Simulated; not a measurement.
# LuPd3: elastic constants, part 3 of 3

The task, for LuPd3: relax the cell, relax to small forces and stress and get the elastic tensor.

DFT PBEsol, scalar-relativistic, plane waves, PAW. Earlier steps stand in the parts before.

**5. Elastic constants, atoms relaxed**

The input, input.yaml:

```yaml
crystal:
  lattice:
    - [4.018260238, 0.0, 0.0]
    - [0.0, 4.018260238, 0.0]
    - [0.0, 0.0, 4.018260238]
  atoms:
    - { symbol: Lu, position: [0.0, 0.0, 0.0] }
    - { symbol: Pd, position: [0.0, 0.5, 0.5] }
    - { symbol: Pd, position: [0.5, 0.0, 0.5] }
    - { symbol: Pd, position: [0.5, 0.5, 0.0] }
basis:
  ecutwfc: 420
kpoints:
  mp_grid: { grid: [10, 10, 10] }
hamiltonian:
  xc: pbesol
scf:
  occupations: { method: fermi_dirac, width: 0.15 }
output:
  forces: true
  stress: true
  eigenvalues: true
elastic:
  mode: relaxed_ion
  amplitude: 0.005
  stencil: two_point
```

Started as:

```
> dft run input.yaml --threads 2 --pin off --max-ram 5120MiB --backend cpu --events-out ev --progress --plain --runs-dir out
```

The log of the run:

```text
Warning: RAYON_NUM_THREADS=2 ignored (pool sized by the plan → 2); use --threads N
band count auto-derived: 50 (N_el = 79.0; filled up to band 40; 48 by the electrons, moments and atoms)
[... 7 set-up lines as earlier in the session ...]
Crystal: 4 atoms, lattice volume = 64.880 Å³
Basis set: ecut = 420 eV, 1309 PW (Γ), exchange–correlation on 54×54×54 points (8 copies of the dense FFT grid, shifted against one another)
Bands: 50, of which v1, the nominal top of the filled ones, is band 40 counted from 1 (39 counted from 0)
[... 2 set-up lines as earlier in the session ...]
k-points: 56 of 1000
[... 10 set-up lines as earlier in the session ...]
SCF iter   1: F=—  HF=-35335.103420 eV  |F-HF|=—  |Δ(HF+E_count)|=         —  Δρ=1.31e-2  dr2=1.44e-1  ethr=1.77e-3  ⟨swp⟩=6.9  Hψ=12340  notcnv=0  defer=11
preconditioner: auto → Kerker (q_TF=auto, 2.819 Å⁻¹)  [metal: Δε(μ)=0.071 eV  Ē_g=11.828 eV  σ=0.150 eV  W_gap=0.12  n_scr=26 (ndim 8)  ℏωp=33.6 eV  f_vac=0.000  D(μ)=2.33/eV (n_scr^D=18)]
SCF iter   2: F=—  HF=-35335.079444 eV  |F-HF|=—  |Δ(HF+E_count)|=   2.40e-2  Δρ=5.52e-3  dr2=3.24e-2  ethr=1.83e-4  ⟨swp⟩=2.0  Hψ=5155  notcnv=0  defer=12
SCF iter   3: F=—  HF=-35335.076492 eV  |F-HF|=—  |Δ(HF+E_count)|=   2.95e-3  Δρ=1.80e-3  dr2=2.05e-3  ethr=4.10e-5  ⟨swp⟩=2.1  Hψ=3964  notcnv=0  defer=12
SCF iter   4: F=—  HF=-35335.074691 eV  |F-HF|=—  |Δ(HF+E_count)|=   1.80e-3  Δρ=1.20e-3  dr2=1.51e-3  ethr=2.59e-6  ⟨swp⟩=3.0  Hψ=5651  notcnv=0  defer=14
SCF iter   5: F=—  HF=-35335.074230 eV  |F-HF|=—  |Δ(HF+E_count)|=   4.61e-4  Δρ=5.53e-4  dr2=2.25e-4  ethr=1.91e-6  ⟨swp⟩=2.0  Hψ=4595  notcnv=0  defer=14
SCF iter   6: F=—  HF=-35335.074199 eV  |F-HF|=—  |Δ(HF+E_count)|=   3.03e-5  Δρ=1.72e-4  dr2=2.02e-5  ethr=2.85e-7  ⟨swp⟩=2.1  Hψ=4809  notcnv=0  defer=14
SCF iter   7: F=—  HF=-35335.074210 eV  |F-HF|=—  |Δ(HF+E_count)|=   1.05e-5  Δρ=5.86e-5  dr2=1.31e-6  ethr=2.56e-8  ⟨swp⟩=2.2  Hψ=5068  notcnv=0  defer=14
SCF iter   8: F=—  HF=-35335.074206 eV  |F-HF|=—  |Δ(HF+E_count)|=   3.93e-6  Δρ=8.64e-6  dr2=3.82e-8  ethr=1.66e-9  ⟨swp⟩=2.8  Hψ=5703  notcnv=0  defer=14
SCF iter   9: F=—  HF=-35335.074206 eV  |F-HF|=—  |Δ(HF+E_count)|=   1.99e-9  Δρ=2.90e-6  dr2=6.29e-9  ethr=4.84e-11  ⟨swp⟩=2.6  Hψ=5150  notcnv=0  defer=14
SCF iter  10: F=—  HF=-35335.074206 eV  |F-HF|=—  |Δ(HF+E_count)|=   3.01e-9  Δρ=5.72e-7  dr2=2.57e-10  ethr=7.96e-12  ⟨swp⟩=2.1  Hψ=4853  notcnv=0  defer=14
SCF iter  11: F=—  HF=-35335.074206 eV  |F-HF|=—  |Δ(HF+E_count)|=  3.64e-11  Δρ=1.77e-7  dr2=1.70e-11  ethr=3.26e-13 (applied; sched 1.00e-12)  ⟨swp⟩=2.1  Hψ=4909  notcnv=0  defer=75
SCF iter  12: F=—  HF=-35335.074206 eV  |F-HF|=—  |Δ(HF+E_count)|=  7.28e-12  Δρ=3.14e-8  dr2=5.54e-13  ethr=2.16e-14 (applied; sched 1.00e-12)  ⟨swp⟩=2.9  Hψ=6009  notcnv=0  defer=96
SCF iter  13: F=—  HF=-35335.074206 eV  |F-HF|=—  |Δ(HF+E_count)|=    0.00e0  Δρ=1.43e-8  dr2=7.55e-14  ethr=1.00e-12  ⟨swp⟩=12.0  Hψ=15889  notcnv=0
SCF iter  14: F=-35335.074206 eV  HF=-35335.074206 eV  |F-HF|=0.00e0  |Δ(HF+E_count)|=  7.28e-12  Δρ=4.26e-9  dr2=8.73e-15  ethr=1.00e-12  ⟨swp⟩=5.5  Hψ=11053  notcnv=0
SCF 1 converged in 14 iterations: F = -35335.074206 eV  dr2 = 8.73e-15
Crystal: 4 atoms, lattice volume = 64.556 Å³
Basis set: ecut = 420 eV, 1261 PW (Γ), exchange–correlation on 54×54×54 points (8 copies of the dense FFT grid, shifted against one another)
Symmetry: 16 space group operations
k-points: 126 of 1000
[... 2 set-up lines as earlier in the session ...]
iter 1 solved again at ethr=4.21e-6 eV; its pass at ethr=3.10e-3 eV (dr2=3.33e-3 eV) is discarded
SCF iter   1: F=—  HF=-35335.073732 eV  |F-HF|=—  |Δ(HF+E_count)|=         —  Δρ=1.68e-3  dr2=3.20e-3  ethr=4.21e-6  ⟨swp⟩=3.2  Hψ=30065  notcnv=0  defer=191
preconditioner: auto → Kerker (q_TF=auto, 2.822 Å⁻¹)  [metal: Δε(μ)=0.011 eV  Ē_g=11.899 eV  σ=0.150 eV  W_gap=0.02  n_scr=26 (ndim 8)  ℏωp=33.6 eV  f_vac=0.000  D(μ)=2.09/eV (n_scr^D=18)]
SCF iter   2: F=—  HF=-35335.073339 eV  |F-HF|=—  |Δ(HF+E_count)|=   3.93e-4  Δρ=8.88e-4  dr2=1.08e-3  ethr=4.06e-6  ⟨swp⟩=1.0  Hψ=6093  notcnv=0  defer=191
SCF iter   3: F=—  HF=-35335.073223 eV  |F-HF|=—  |Δ(HF+E_count)|=   1.16e-4  Δρ=3.68e-4  dr2=1.56e-4  ethr=1.37e-6  ⟨swp⟩=2.3  Hψ=9880  notcnv=0  defer=191
SCF iter   4: F=—  HF=-35335.073116 eV  |F-HF|=—  |Δ(HF+E_count)|=   1.07e-4  Δρ=2.25e-4  dr2=4.37e-5  ethr=1.98e-7  ⟨swp⟩=3.0  Hψ=11710  notcnv=0  defer=191
SCF iter   5: F=—  HF=-35335.073118 eV  |F-HF|=—  |Δ(HF+E_count)|=   2.57e-6  Δρ=8.97e-5  dr2=5.64e-6  ethr=5.53e-8  ⟨swp⟩=2.0  Hψ=10865  notcnv=0  defer=191
SCF iter   6: F=—  HF=-35335.073116 eV  |F-HF|=—  |Δ(HF+E_count)|=   2.40e-6  Δρ=4.44e-5  dr2=1.19e-6  ethr=7.14e-9  ⟨swp⟩=2.2  Hψ=10973  notcnv=0  defer=191
SCF iter   7: F=—  HF=-35335.073115 eV  |F-HF|=—  |Δ(HF+E_count)|=   3.99e-7  Δρ=4.90e-6  dr2=1.91e-8  ethr=1.50e-9  ⟨swp⟩=2.1  Hψ=10910  notcnv=0  defer=191
SCF iter   8: F=—  HF=-35335.073115 eV  |F-HF|=—  |Δ(HF+E_count)|=   2.00e-9  Δρ=2.15e-6  dr2=3.97e-9  ethr=2.42e-11  ⟨swp⟩=2.7  Hψ=11689  notcnv=0  defer=191
SCF iter   9: F=—  HF=-35335.073115 eV  |F-HF|=—  |Δ(HF+E_count)|=   3.95e-9  Δρ=7.02e-7  dr2=2.17e-10  ethr=5.03e-12  ⟨swp⟩=3.0  Hψ=11604  notcnv=0  defer=191
SCF iter  10: F=—  HF=-35335.073115 eV  |F-HF|=—  |Δ(HF+E_count)|=  1.46e-11  Δρ=1.77e-7  dr2=2.08e-11  ethr=2.75e-13 (applied; sched 1.00e-12)  ⟨swp⟩=2.6  Hψ=11093  notcnv=0  defer=209
SCF iter  11: F=—  HF=-35335.073115 eV  |F-HF|=—  |Δ(HF+E_count)|=  1.46e-11  Δρ=7.43e-8  dr2=3.62e-12  ethr=2.63e-14 (applied; sched 1.00e-12)  ⟨swp⟩=2.0  Hψ=10873  notcnv=0  defer=211
SCF iter  12: F=—  HF=-35335.073115 eV  |F-HF|=—  |Δ(HF+E_count)|=  7.28e-12  Δρ=2.68e-8  dr2=4.61e-13  ethr=4.58e-15 (applied; sched 1.00e-12)  ⟨swp⟩=2.0  Hψ=10681  notcnv=0  defer=212
SCF iter  13: F=—  HF=-35335.073115 eV  |F-HF|=—  |Δ(HF+E_count)|=    0.00e0  Δρ=1.21e-8  dr2=7.42e-14  ethr=1.00e-12  ⟨swp⟩=6.0  Hψ=30333  notcnv=0
SCF iter  14: F=-35335.073115 eV  HF=-35335.073115 eV  |F-HF|=7.28e-12  |Δ(HF+E_count)|=  7.28e-12  Δρ=3.46e-9  dr2=5.91e-15  ethr=1.00e-12  ⟨swp⟩=5.7  Hψ=26275  notcnv=0
SCF 2 converged in 14 iterations: F = -35335.073115 eV  dr2 = 5.91e-15
Crystal: 4 atoms, lattice volume = 65.205 Å³
iter 1 solved again at ethr=6.83e-10 eV; its pass at ethr=3.10e-3 eV (dr2=5.39e-7 eV) is discarded
SCF iter   1: F=—  HF=-35335.073104 eV  |F-HF|=—  |Δ(HF+E_count)|=         —  Δρ=1.79e-4  dr2=5.24e-7  ethr=6.83e-10  ⟨swp⟩=3.3  Hψ=29970  notcnv=0  defer=178
preconditioner: auto → Kerker (q_TF=auto, 2.817 Å⁻¹)  [metal: Δε(μ)=0.000 eV  Ē_g=11.836 eV  σ=0.150 eV  W_gap=0.00  n_scr=26 (ndim 8)  ℏωp=33.5 eV  f_vac=0.000  D(μ)=2.06/eV (n_scr^D=18)]
SCF iter   2: F=—  HF=-35335.073129 eV  |F-HF|=—  |Δ(HF+E_count)|=   2.44e-5  Δρ=9.12e-5  dr2=1.62e-7  ethr=6.63e-10  ⟨swp⟩=1.1  Hψ=6096  notcnv=0  defer=178
SCF iter   3: F=—  HF=-35335.073131 eV  |F-HF|=—  |Δ(HF+E_count)|=   2.49e-6  Δρ=2.92e-6  dr2=8.89e-9  ethr=2.05e-10  ⟨swp⟩=2.1  Hψ=9103  notcnv=0  defer=178
SCF iter   4: F=—  HF=-35335.073131 eV  |F-HF|=—  |Δ(HF+E_count)|=   1.60e-9  Δρ=2.35e-6  dr2=2.99e-9  ethr=1.13e-11  ⟨swp⟩=3.0  Hψ=11950  notcnv=0  defer=178
SCF iter   5: F=—  HF=-35335.073131 eV  |F-HF|=—  |Δ(HF+E_count)|=  7.64e-10  Δρ=1.01e-6  dr2=8.27e-10  ethr=3.79e-12  ⟨swp⟩=2.0  Hψ=8215  notcnv=0  defer=178
SCF iter   6: F=—  HF=-35335.073131 eV  |F-HF|=—  |Δ(HF+E_count)|=  1.53e-10  Δρ=2.42e-7  dr2=5.49e-11  ethr=1.05e-12  ⟨swp⟩=2.0  Hψ=9814  notcnv=0  defer=178
SCF iter   7: F=—  HF=-35335.073131 eV  |F-HF|=—  |Δ(HF+E_count)|=  7.28e-12  Δρ=5.55e-8  dr2=2.80e-12  ethr=6.96e-14 (applied; sched 1.00e-12)  ⟨swp⟩=2.1  Hψ=10366  notcnv=0  defer=213
SCF iter   8: F=—  HF=-35335.073131 eV  |F-HF|=—  |Δ(HF+E_count)|=  7.28e-12  Δρ=1.03e-8  dr2=7.88e-14  ethr=1.00e-12  ⟨swp⟩=5.5  Hψ=37082  notcnv=0
SCF iter   9: F=-35335.073131 eV  HF=-35335.073131 eV  |F-HF|=0.00e0  |Δ(HF+E_count)|=    0.00e0  Δρ=4.58e-9  dr2=1.12e-14  ethr=1.00e-12  ⟨swp⟩=5.0  Hψ=25001  notcnv=0
SCF 3 converged in 9 iterations: F = -35335.073131 eV  dr2 = 1.12e-14
Basis set: ecut = 420 eV, 1289 PW (Γ), exchange–correlation on 54×54×54 points (8 copies of the dense FFT grid, shifted against one another)
Symmetry: 8 space group operations
k-points: 186 of 1000
iter 1 solved again at ethr=2.27e-7 eV; its pass at ethr=3.10e-3 eV (dr2=1.80e-4 eV) is discarded
SCF iter   1: F=—  HF=-35335.073754 eV  |F-HF|=—  |Δ(HF+E_count)|=         —  Δρ=3.96e-4  dr2=4.89e-5  ethr=2.27e-7  ⟨swp⟩=3.5  Hψ=45797  notcnv=0  defer=274
preconditioner: auto → Kerker (q_TF=auto, 2.819 Å⁻¹)  [metal: Δε(μ)=0.000 eV  Ē_g=11.871 eV  σ=0.150 eV  W_gap=0.00  n_scr=26 (ndim 8)  ℏωp=33.6 eV  f_vac=0.000  D(μ)=2.05/eV (n_scr^D=18)]
SCF iter   2: F=—  HF=-35335.073757 eV  |F-HF|=—  |Δ(HF+E_count)|=   3.06e-6  Δρ=2.22e-4  dr2=1.78e-5  ethr=6.19e-8  ⟨swp⟩=1.4  Hψ=9228  notcnv=0  defer=274
SCF iter   3: F=—  HF=-35335.073753 eV  |F-HF|=—  |Δ(HF+E_count)|=   4.81e-6  Δρ=4.30e-5  dr2=4.57e-7  ethr=2.25e-8  ⟨swp⟩=2.0  Hψ=15816  notcnv=0  defer=274
SCF iter   4: F=—  HF=-35335.073752 eV  |F-HF|=—  |Δ(HF+E_count)|=   2.33e-7  Δρ=1.53e-5  dr2=7.74e-8  ethr=5.78e-10  ⟨swp⟩=3.0  Hψ=17976  notcnv=0  defer=274
SCF iter   5: F=—  HF=-35335.073752 eV  |F-HF|=—  |Δ(HF+E_count)|=   2.34e-8  Δρ=7.88e-6  dr2=2.06e-8  ethr=9.80e-11  ⟨swp⟩=3.0  Hψ=17288  notcnv=0  defer=274
SCF iter   6: F=—  HF=-35335.073752 eV  |F-HF|=—  |Δ(HF+E_count)|=   1.73e-8  Δρ=4.18e-6  dr2=4.74e-9  ethr=2.61e-11  ⟨swp⟩=3.0  Hψ=18775  notcnv=0  defer=274
SCF iter   7: F=—  HF=-35335.073752 eV  |F-HF|=—  |Δ(HF+E_count)|=   1.02e-9  Δρ=8.29e-7  dr2=2.36e-10  ethr=6.00e-12  ⟨swp⟩=2.1  Hψ=15480  notcnv=0  defer=274
SCF iter   8: F=—  HF=-35335.073752 eV  |F-HF|=—  |Δ(HF+E_count)|=  3.64e-11  Δρ=2.30e-7  dr2=1.57e-11  ethr=2.99e-13 (applied; sched 1.00e-12)  ⟨swp⟩=2.1  Hψ=16085  notcnv=0  defer=306
SCF iter   9: F=—  HF=-35335.073752 eV  |F-HF|=—  |Δ(HF+E_count)|=  7.28e-12  Δρ=3.10e-8  dr2=3.43e-13  ethr=1.98e-14 (applied; sched 1.00e-12)  ⟨swp⟩=2.7  Hψ=19578  notcnv=0  defer=306
SCF iter  10: F=—  HF=-35335.073752 eV  |F-HF|=—  |Δ(HF+E_count)|=    0.00e0  Δρ=1.15e-8  dr2=3.92e-14  ethr=1.00e-12  ⟨swp⟩=6.0  Hψ=45578  notcnv=0
SCF iter  11: F=-35335.073752 eV  HF=-35335.073752 eV  |F-HF|=0.00e0  |Δ(HF+E_count)|=    0.00e0  Δρ=3.42e-9  dr2=6.29e-15  ethr=1.00e-12  ⟨swp⟩=5.0  Hψ=37317  notcnv=0
SCF 4 converged in 11 iterations: F = -35335.073752 eV  dr2 = 6.29e-15
iter 1 solved again at ethr=2.06e-10 eV; its pass at ethr=3.10e-3 eV (dr2=1.62e-7 eV) is discarded
SCF iter   1: F=—  HF=-35335.073736 eV  |F-HF|=—  |Δ(HF+E_count)|=         —  Δρ=1.01e-4  dr2=1.55e-7  ethr=2.06e-10  ⟨swp⟩=3.9  Hψ=50256  notcnv=0  defer=243
preconditioner: auto → Kerker (q_TF=auto, 2.819 Å⁻¹)  [metal: Δε(μ)=0.001 eV  Ē_g=11.873 eV  σ=0.150 eV  W_gap=0.00  n_scr=26 (ndim 8)  ℏωp=33.6 eV  f_vac=0.000  D(μ)=2.05/eV (n_scr^D=18)]
SCF iter   2: F=—  HF=-35335.073751 eV  |F-HF|=—  |Δ(HF+E_count)|=   1.55e-5  Δρ=5.14e-5  dr2=3.97e-8  ethr=1.97e-10  ⟨swp⟩=1.0  Hψ=8996  notcnv=0  defer=243
SCF iter   3: F=—  HF=-35335.073752 eV  |F-HF|=—  |Δ(HF+E_count)|=   8.65e-7  Δρ=1.02e-6  dr2=4.28e-10  ethr=5.03e-11  ⟨swp⟩=2.6  Hψ=15158  notcnv=0  defer=243
SCF iter   4: F=—  HF=-35335.073752 eV  |F-HF|=—  |Δ(HF+E_count)|=  1.02e-10  Δρ=6.53e-7  dr2=3.46e-10  ethr=5.42e-13 (applied; sched 1.00e-12)  ⟨swp⟩=3.0  Hψ=20198  notcnv=0  defer=295
SCF iter   5: F=—  HF=-35335.073752 eV  |F-HF|=—  |Δ(HF+E_count)|=  1.24e-10  Δρ=3.16e-7  dr2=1.15e-10  ethr=4.37e-13 (applied; sched 1.00e-12)  ⟨swp⟩=2.1  Hψ=13005  notcnv=0  defer=300
SCF iter   6: F=—  HF=-35335.073752 eV  |F-HF|=—  |Δ(HF+E_count)|=  2.91e-11  Δρ=1.09e-7  dr2=1.79e-11  ethr=1.45e-13 (applied; sched 1.00e-12)  ⟨swp⟩=2.0  Hψ=14644  notcnv=0  defer=303
SCF iter   7: F=—  HF=-35335.073752 eV  |F-HF|=—  |Δ(HF+E_count)|=  7.28e-12  Δρ=2.71e-8  dr2=7.37e-13  ethr=2.26e-14 (applied; sched 1.00e-12)  ⟨swp⟩=2.1  Hψ=15975  notcnv=0  defer=305
SCF iter   8: F=-35335.073752 eV  HF=-35335.073752 eV  |F-HF|=0.00e0  |Δ(HF+E_count)|=    0.00e0  Δρ=6.69e-9  dr2=4.33e-14  ethr=1.00e-12  ⟨swp⟩=6.2  Hψ=46572  notcnv=0
SCF 5 converged in 8 iterations: F = -35335.073752 eV  dr2 = 4.33e-14
SCF converged after 14 iterations
Free energy (F): -35335.074206 eV
Harris-Foulkes:  -35335.074206 eV  (|F-HF|=0.00e0)
Internal energy: -35334.917280 eV  (E = F + TS)
E sigma→0 (E₀):  -35334.995743 eV
Entropy (-TS):   -0.156925 eV (-39.231 meV/atom)
Fermi energy:    19.592202 eV
--- Per-component energies (eV) ---
  E_band       = -259.990669
  E_kinetic    = 1968.667021
  E_local      = -11159.391963  (includes V_loc(G=0)·N_el)
  E_nonlocal   = 1239.113149
  E_hartree    = 4615.755525
  E_xc         = -723.348546
  E_vxc        = -896.082643  (∫ρ·V_xc dr)
  E_paw        = -18311.814681  (= ΣΔE_a)
  E_vpaw       = -643.807849  (= ΣTr[D̂ρ^β])
  E_aug_tail   = 0.000561  (compensation charges beyond the density's cutoff)
  E_ewald      = -12965.998086
  E_core_change = 2.099740  (= ΣΔE_core)
  E_smearing   = -0.156925  (= −TS)
  E_closure    = -0.000000  (closes the sum)
  Σ components = -35335.074206   (vs F -35335.074206, Δ=0.00e0)
--- Forces (eV/Å), atoms counted from 1 ---
  atom   1  Lu    -0.00000000     0.00000000    -0.00000000
  atom   2  Pd     0.00000000     0.00000000     0.00000000
  atom   3  Pd     0.00000000    -0.00000000     0.00000000
  atom   4  Pd     0.00000000     0.00000000     0.00000000
  max |Σ_I F_I| component: 1.26e-28 eV/Å
--- Stress (GPa, compression-positive) ---
        0.000020       0.000000       0.000000
       -0.000000       0.000020       0.000000
        0.000000       0.000000       0.000020
  P = ⅓ Tr σ = 0.0000 GPa (0.000 kbar)
--- Band table (eV; the first three rows and the last of 56) ---
  k-point 0: bands = ["-64.4058", "-64.3700", "-64.3700", "-35.5348", "-30.2512", "-30.2512", "-30.2512", "-30.1694", "-30.1694", "-30.1694", "-30.0043", "-30.0043", "-30.0043", "-6.2863", "-6.2863", "-6.2863", "12.5828", "14.6047", "14.6047", "14.7046", "15.0203", "15.0203", "15.0203", "15.6853", "15.6853", "15.6853", "15.6975", "15.6975", "15.6975", "15.7021", "17.2229", "17.2229", "17.2229", "18.5623", "18.5623", "19.1264", "19.5754", "19.5754", "19.5754", "23.0989", "23.0989", "23.0989", "23.6723", "23.6723", "26.2731", "26.2731", "26.2731", "30.7997", "30.9051", "30.9051"]
  k-point 1: bands = ["-64.4050", "-64.3708", "-64.3700", "-35.5349", "-30.2487", "-30.2487", "-30.2471", "-30.1701", "-30.1701", "-30.1696", "-30.0083", "-30.0061", "-30.0061", "-6.2953", "-6.2873", "-6.2873", "12.7124", "14.6626", "14.6865", "14.7680", "15.0520", "15.0844", "15.0844", "15.6817", "15.6817", "15.6845", "15.7010", "15.7010", "15.7040", "15.7100", "17.1708", "17.2638", "17.2638", "18.4966", "18.5731", "19.0590", "19.3525", "19.3525", "19.5756", "22.2058", "23.1089", "23.1089", "23.5988", "24.1579", "26.2394", "26.3143", "26.3143", "30.2723", "30.9805", "31.1845"]
  k-point 2: bands = ["-64.4028", "-64.3730", "-64.3700", "-35.5353", "-30.2415", "-30.2415", "-30.2357", "-30.1725", "-30.1725", "-30.1701", "-30.0197", "-30.0109", "-30.0109", "-6.3188", "-6.2900", "-6.2900", "13.0884", "14.8102", "14.9189", "14.9471", "15.1383", "15.2671", "15.2671", "15.6729", "15.6729", "15.6834", "15.7188", "15.7188", "15.7266", "15.7387", "17.0228", "17.3696", "17.3696", "18.3127", "18.5946", "18.8195", "18.8195", "18.8677", "19.5761", "20.8814", "22.9715", "22.9715", "23.3993", "24.4265", "26.1552", "26.6323", "26.6323", "29.3793", "31.1926", "31.6359"]
  k-point 55: bands = ["-64.3818", "-64.3818", "-64.3818", "-35.5316", "-30.2736", "-30.2736", "-30.2736", "-30.2249", "-30.0997", "-30.0997", "-30.0997", "-29.9727", "-29.9727", "-6.3346", "-6.3346", "-6.3346", "14.6691", "14.7597", "14.7597", "14.7597", "15.6729", "15.6890", "15.6890", "15.6890", "15.7007", "15.7007", "15.7007", "16.6300", "16.6300", "16.6300", "17.3415", "17.3415", "17.3415", "17.5878", "17.5878", "19.2410", "19.2410", "19.2410", "20.3500", "21.1132", "21.1132", "21.1132", "22.5922", "22.5922", "22.5922", "25.9375", "25.9375", "28.1817", "30.6737", "30.6737"]
--- Elastic constants: 2 strain directions × 2 members + reference (group order 48) ---
  dense FFT box of the reference and of every strained cell: 27×27×27
  strains applied: 11, 23; error gains: componentwise 1.00 (the most a stress slope's error grows in a printed constant), spectral 1.73 (1 for all six strains in a standard setting)
  C = ∂σ_k/∂η_j (tension-positive GPa; Voigt order 11 22 33 23 13 12):
       214.277    128.717    128.717     -0.000     -0.000     -0.000
       128.717    214.277    128.717     -0.000     -0.000     -0.000
       128.717    128.717    214.277     -0.000     -0.000     -0.000
        -0.000     -0.000     -0.000     89.788      0.000      0.000
         0.000      0.000     -0.000      0.000     89.788      0.000
         0.000     -0.000     -0.000      0.000      0.000     89.788
  reference stress σ⁰ (GPa):     -0.000     -0.000     -0.000     -0.000     -0.000      0.000
  C* (energy form; C + prestress term) asymmetry max|C*_kj − C*_jk| = 2.842e-14 GPa — a small one proves nothing (zero by symmetry where the batch's group is 432, −43m or m−3m); a large one is finite-difference/SCF noise where every solve meets its electron count
  moduli (Voigt/Reuss/Hill, GPa): K = 157.24/157.24/157.24   G = 70.98/62.37/66.68   E = 175.26   ν = 0.314
  mechanically stable: yes (min eigenvalue of sym C = 85.56 GPa)
  strain η (Voigt 11):  stress-route row diagonal C_11 = 214.28 GPa, energy-path curvature d²(F+E_count+ΔE)/dδ²/Ω₀ = 214.27 GPa
         δ    σ_11 (GPa)             F (eV)   n_scf  n_hpsi   n_pw
    -5.000e-3      -1.0863      -35335.0731153      14  205714   1312   relax 0 steps, max|allowed force component| 3.94e-29 eV/Å
     5.000e-3       1.0565      -35335.0731311       9  150251   1328   relax 0 steps, max|allowed force component| 1.95e-29 eV/Å
  strain η (Voigt 23):  stress-route row diagonal C_44 = 89.79 GPa, energy-path curvature d²(F+E_count+ΔE)/dδ²/Ω₀ = 89.80 GPa
         δ    σ_23 (GPa)             F (eV)   n_scf  n_hpsi   n_pw
    -5.000e-3      -0.4489      -35335.0737522      11  262870   1328   relax 0 steps, max|allowed force component| 1.12e-28 eV/Å
     5.000e-3       0.4489      -35335.0737522       8  188728   1328   relax 0 steps, max|allowed force component| 9.51e-29 eV/Å
```

Run time: 4.5 min. Hardware: 2 threads of Intel Xeon at 2.50GHz (Skylake/Cascade Lake), shared host; peak memory 0.74 GiB.

What follows for a polycrystal (Hill averages; density 12.649 g/cm³):

| quantity | value |
| --- | --- |
| bulk modulus B | 157.2 GPa |
| shear modulus G | 66.7 GPa |
| B/G | 2.36 |
| universal anisotropy index | 0.69 |
| sound speeds v_l, v_t | 4411, 2296 m/s |
| Debye temperature Θ | 302 K |

Young's modulus by Cartesian direction:

```csv
direction,E (GPa)
"(1, 0, 0)",118
"(0, 1, 0)",118
"(0, 0, 1)",118
"(1, 1, 0)",184
"(1, 0, 1)",184
"(0, 1, 1)",184
"(1, 1, 1)",226
```

**6. Outcome**

This closing draws on all 3 parts. Changes of volume or cell count from the first structure of part 1.

```
                    quantity                                                                      value
                relaxed cell  a = 4.018 Å, b = 4.018 Å, c = 4.018 Å, α = 90.00°, β = 90.00°, γ = 90.00°
        space group (0.01 Å)                                                            Pm-3m (No. 221)
                      volume                                                              16.22 Å³/atom
 C11, C12, C44 (relaxed-ion)                                                           214, 129, 90 GPa
B, G, E (Hill) (relaxed-ion)                                                           157, 67, 175 GPa
 Poisson ratio (relaxed-ion)                                                                       0.31
           Debye temperature                                                                      302 K
```

What this shows: The cell shrank by 0.8 % in volume on relaxing. The start is a reported cell, which holds thermal expansion that this zero-temperature run lacks. The tensor is positive definite (least eigenvalue 86 GPa), so the crystal resists every homogeneous strain. B/G = 2.36 lies over 1.75, which by Pugh's rule of thumb suggests ductile behaviour; Young's modulus ranges from about 118 to 226 GPa with direction. The runs treat Lu without spin-orbit coupling. For a metal these values are sensitive to the k mesh.
